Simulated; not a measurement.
Level of theory: DFT PBE, scalar-relativistic, plane waves, PAW. Settings: cutoff 420 eV, Γ-centred meshes spaced at most about 0.3 Å⁻¹, and about 0.25 Å⁻¹ or finer for metals (2π included), Gaussian smearing. No spin polarisation.

These are static total energies at zero pressure.

Task: Which of these relaxed structures of Te2Pd3 is the lowest in energy?
A. Space group P4mm (No. 99), tetragonal, a = 4.103 Å, c = 6.412 Å. Te on its first site is surrounded by 5 Pd at 2.64–2.66 Å; around Te on its second site lie 8 Pd at 2.84–2.90 Å; Pd on a site of symmetry 2mm is surrounded by 2 Te at 2.66 Å, 2 Te at 2.84 Å and 6 Pd at 2.90–2.91 Å; Pd on a site of symmetry 4mm is surrounded by 1 Te at 2.64 Å, 4 Te at 2.90 Å and 4 Pd at 2.91 Å.
B. Space group Pn-3m (No. 224), cubic, a = 6.197 Å. Te has 6 Pd at 2.68 Å; around Pd lie 4 Te at 2.68 Å and 4 Pd at 3.10 Å.
C. Space group Cmcm (No. 63), orthorhombic, a = 3.932 Å, b = 12.819 Å, c = 8.009 Å. Around Te on a site of symmetry 2/m lie 8 Pd at 2.84–2.92 Å; Te on a site of symmetry m2m is surrounded by 7 Pd at 2.67–2.74 Å; around Pd on a site of symmetry m2m lie 1 Te at 2.67 Å, 4 Te at 2.84 Å and 4 Pd at 2.92–3.03 Å; Pd on a site of symmetry m has 3 Te at 2.73–2.74 Å, 2 Te at 2.92 Å and 5 Pd at 2.92–3.16 Å.
D. Space group I4/mmm (No. 139), tetragonal, a = 5.283 Å, c = 8.460 Å. Te is surrounded by 5 Pd at 2.61–2.69 Å; Pd on a site of symmetry -4m2 is surrounded by 4 Te at 2.69 Å; Pd on a site of symmetry 4/mmm has 2 Te at 2.61 Å.

Result: C. The next of these, A, lies 34 meV/atom higher. Counting Te atoms around Pd (those within 1.25 times the shortest such distance or 1.15 times the sum of covalent radii, 1.27 where that leaves under three; a plus sign parts nearer from farther groups; a slash parts the counts of unlike sites): C has Pd 5; A has Pd 4/1+4; B has Pd 4; D has Pd 2/4. Origin: A, B and D, invented; C, reached from a Materials Project cell.

Spin–orbit coupling, which can matter for Te, is left out. Cells relaxed within their symmetry can be saddle points. Some structure types and database cells were kept out of the candidates from the start, so a known form may be missing.
